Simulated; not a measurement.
**Elastic constants of Cu3Sn at 18 GPa (stress–strain coefficients): input and output**

Computed with DFT PBE, scalar-relativistic, plane waves, PAW.

Launched with:
```bash
dft run input.yaml --threads 1 --pin off --max-ram 3072MiB --backend cpu --events-out ev --progress --plain --runs-dir out
```

Input (bare energies are in eV):
```yaml
crystal:
  lattice:
    - [0.0, 2.9613332506, 2.9613332506]
    - [2.9613332506, 0.0, 2.9613332506]
    - [2.9613332506, 2.9613332506, 0.0]
  atoms:
    - { symbol: Cu, position: [0.5, 0.5, 0.5] }
    - { symbol: Cu, position: [0.75, 0.75, 0.75] }
    - { symbol: Cu, position: [0.25, 0.25, 0.25] }
    - { symbol: Sn, position: [0.0, 0.0, 0.0] }
basis:
  ecutwfc: 420
kpoints:
  mp_grid: { grid: [12, 12, 12] }
hamiltonian:
  xc: pbe
scf:
  occupations: { method: fermi_dirac, width: 0.15 }
output:
  forces: true
  stress: true
  eigenvalues: true
elastic:
  mode: relaxed_ion
  amplitude: 0.005
  stencil: two_point
```

From the output:
```
--- Elastic constants: 2 strain directions × 2 members + reference (group order 48) ---
  dense FFT box of the reference and of every strained cell: 30×30×30
  strains applied: 11, 23; error gains: componentwise 1.00 (the most a stress slope's error grows in a printed constant), spectral 1.73 (1 for all six strains in a standard setting)
  C = ∂σ_k/∂η_j (tension-positive GPa; Voigt order 11 22 33 23 13 12):
       192.808    194.504    194.504     -0.000      0.000      0.000
       194.504    192.808    194.504      0.000     -0.000     -0.000
       194.504    194.504    192.808      0.000     -0.000     -0.000
        -0.000      0.000      0.000     97.276     -0.000     -0.000
        -0.000     -0.000      0.000      0.000     97.276      0.000
        -0.000      0.000      0.000     -0.000     -0.000     97.276
  reference stress σ⁰ (GPa):    -18.000    -18.000    -18.000      0.000     -0.000      0.000
  C* (energy form; C + prestress term) asymmetry max|C*_kj − C*_jk| = 1.137e-13 GPa — a small one proves nothing (zero by symmetry where the batch's group is 432, −43m or m−3m); a large one is finite-difference/SCF noise where every solve ...
  moduli (Voigt/Reuss/Hill, GPa): K = 193.94/193.94/193.94   G = 58.03/-2.15/27.94   E = 79.98   ν = 0.431
  mechanically stable: NO (min eigenvalue of sym C = -1.70 GPa)
  strain η (Voigt 11):  stress-route row diagonal C_11 = 192.81 GPa, energy-path curvature d²(F+E_count+ΔE)/dδ²/Ω₀ = 193.37 GPa
         δ    σ_11 (GPa) F (eV) n_scf n_hpsi n_pw
    -5.000e-3     -18.9815      -25899.1253377      12  160654   1028   relax 0 steps, max|allowed force component| 2.78e-17 eV/Å
     5.000e-3     -17.0535      -25899.1837020      10  136524   1036   relax 0 steps, max|allowed force component| 2.78e-17 eV/Å
  strain η (Voigt 23):  stress-route row diagonal C_44 = 97.28 GPa, energy-path curvature d²(F+E_count+ΔE)/dδ²/Ω₀ = 106.74 GPa
         δ    σ_23 (GPa) F (eV) n_scf n_hpsi n_pw
    -5.000e-3      -0.4864      -25899.1548664       7  164014   1036   relax 3 steps, max|allowed force component| 3.48e-7 eV/Å
     5.000e-3       0.4864      -25899.1548664       7  165111   1036   relax 2 steps, max|allowed force component| 2.53e-7 eV/Å
```

It took 5.1 min on 1 thread of Arm Neoverse V1, on a shared host, peak memory 0.76 GiB.

In a metal, frequencies and elastic constants depend on the k mesh and the smearing, soft modes and shear constants most. Other phases may be more stable at this pressure.

As the tensor has a negative eigenvalue, the Reuss and Hill moduli of a polycrystal, and E and ν formed from them, have no physical meaning here.

The least eigenvalue is -1.7 GPa; in a metal on this mesh the verdict on stability isn't firm within about 20 GPa or a tenth of the bulk modulus.